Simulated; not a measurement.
NbRu (P4/mmm)

Computed with DFT PBEsol, scalar-relativistic, plane waves, PAW.

Cutoff 420 eV; k points 14×14×12 on the computed 2-atom cell (Γ-centred); Gaussian smearing, width 0.10 eV; no spin polarisation.

The structure is relaxed at this level of theory with its symmetry kept. Whether it is the stable form of this composition wasn't checked.

```
CELL_PARAMETERS angstrom
3.02548 0.00000 0.00000
0.00000 3.02548 0.00000
0.00000 0.00000 3.38216
ATOMIC_POSITIONS crystal
Nb 0.00000 0.00000 0.00000
Ru 0.50000 0.50000 0.50000
```

| Item | Value |
| --- | --- |
| Space group | P4/mmm (No. 123) |
| Volume per atom | 104.5 bohr³ |
| Formation energy from the elements' standard states (uncorrected) | -0.171 eV/atom |
| Kohn–Sham band gap | none (metal) |
| Density of states at the Fermi level | 2.41 states/eV per cell |
| Löwdin character within 0.5 eV of the Fermi level | Nb 4d 53 %, Ru 4d 40 % |
| Bulk modulus | 256 GPa |
| Its pressure derivative | 4.3 |
| Bader charges (e) | Nb (1 in the cell) 1.02, Ru (1 in the cell) -1.02 |

Run times: 11 of the runs behind this took 1 to 37 s of wall time each (median 20 s), on 1 to 4 threads of Arm Neoverse V1 or Arm Neoverse V2 (where recorded). Some hosts were shared with other jobs. The program was a development build.
